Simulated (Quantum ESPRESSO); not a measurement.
PdRh under changes of volume

One of the cells (14.811 Å³/atom); the others are scaled copies at fixed shape and fractional positions:

```
CELL_PARAMETERS angstrom
1.37921 0.79629 4.49525
-1.37921 0.79629 4.49525
0.00000 -1.59258 4.49525
ATOMIC_POSITIONS crystal
Pd 0.00000 0.00000 0.00000
Rh 0.50000 0.50000 0.50000
```

The cell comes from a database or a generator and needn't be the stable form of this composition.

- Program: Quantum ESPRESSO 7.5
- Functional: PBEsol
- Potentials or basis: GBRV 1.5 PBEsol
- Cutoff: 612 eV
- Density cutoff: 4898 eV
- k mesh: 11 × 11 × 11
- Occupations: fermi-dirac, width 0.05 eV
- Spin: no spin polarisation

| volume (Å³/atom) | energy over the lowest point (meV/atom) | pressure (GPa) |
| --- | --- | --- |
| 13.922 | 0.00 | 2.5 |
| 14.218 | 0.03 | -2.7 |
| 14.515 | 9.12 | -7.3 |
| 14.811 | 26.14 | -11.3 |
| 15.107 | 50.07 | -14.8 |
| 15.403 | 80.04 | -17.8 |
| 15.699 | ? | ? |

What does the run at 15.699 Å³/atom give?

Energy over the lowest point 115.27 meV/atom; pressure -20.4 GPa.

Worked out: A Birch-Murnaghan fit of order 3 (a polynomial in V^(-2/3)) to the other rows has its minimum at 14.07 Å³/atom with B0 = V·E''(V) = 249 GPa and B' = 5.3 at fixed shape and positions, which overstates the stiffness. It gives 115.29 meV/atom at 15.699 Å³/atom, against the run's 115.27, and -dE/dV = -20.4 GPa, against -20.4.

Energies are extrapolated to zero smearing.

Time and hardware: 7 timed runs behind this (PBEsol single point; inputs of 2 atoms) took 73 to 79 s of wall time each (median 78 s), on 2 MPI ranks of Arm Neoverse V1. Launch command: `OMP_NUM_THREADS=1 mpirun -n 2 pw.x -nk 2 -in pw.in > pw.out`. The hosts were shared with other jobs.
